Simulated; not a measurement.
All cells below were computed with PBE (plane-wave PAW, no spin polarisation, atoms fixed as given).

Task: Which of them gave these results: gap on the mesh 3.73 eV, pressure -1.8 GPa, largest force 0.04 eV/Å, largest positive Bader charge +1.64 e?
A.
Sr2TaGaO6 (420 eV, 6×6×6 mesh on the cell that ran, as a rule the primitive one, fermi-dirac 0.1 eV)
```
Sr Ga Ta O
1.0
     0.00000    5.53304    0.00000
     5.53304    0.00000    0.00000
     2.76652    2.76652   -3.91746
Sr Ga Ta O
2 1 1 6
Direct
  0.75000 0.25000 0.50000
  0.25000 0.75000 0.50000
  0.00000 0.00000 0.00000
  0.50000 0.50000 0.00000
  0.24990 0.24990 0.50020
  0.75010 0.75010 0.49980
  0.23270 0.26710 0.00000
  0.26710 0.76730 0.00000
  0.76730 0.73290 0.00000
  0.73290 0.23270 0.00000
```
B.
MgH2 (420 eV, 6×6×8 mesh on the cell that ran, as a rule the primitive one, fermi-dirac 0.1 eV)
```cif
data_structure
_symmetry_space_group_name_H-M 'P4_2/mnm'
_symmetry_Int_Tables_number 136
_cell_length_a 4.5701
_cell_length_b 4.5701
_cell_length_c 3.0561
_cell_angle_alpha 90.000
_cell_angle_beta 90.000
_cell_angle_gamma 90.000
_cell_volume 63.83
loop_
_atom_site_label
_atom_site_type_symbol
_atom_site_symmetry_multiplicity
_atom_site_Wyckoff_symbol
_atom_site_fract_x
_atom_site_fract_y
_atom_site_fract_z
_atom_site_occupancy
H1 H 4 f 0.30600 0.30600 0.00000 1
Mg1 Mg 2 a 0.00000 0.00000 0.00000 1
```
C.
SbRh (420 eV, 6×6×9 mesh on the cell that ran, as a rule the primitive one, fermi-dirac 0.0995 eV)
Space group Pnma (No. 62). a = 5.970 Å, b = 3.888 Å, c = 6.352 Å, α = 90.00°, β = 90.00°, γ = 90.00°
| atom | site | symmetry | x | y | z |
| --- | --- | --- | --- | --- | --- |
| Rh | 4c | .m. | 0.9900 | 0.7500 | 0.1920 |
| Sb | 4c | .m. | 0.8050 | 0.7500 | 0.5900 |

Result: B. The others gave Sr2TaGaO6: gap 4.20 eV, 10.0 GPa; SbRh: no gap, 4.6 GPa.

Origins: Sr2TaGaO6, a database entry at a rescaled volume; SbRh, a database entry at a rescaled volume; MgH2, a database entry at a rescaled volume. Caveats for one or more cells: atoms or cell far from equilibrium.

Time and hardware: 3 timed runs behind this (inputs of 6 to 10 atoms) needed 43 s to 3.2 min of wall time each, on one thread (processor not recorded). The program was a development build.
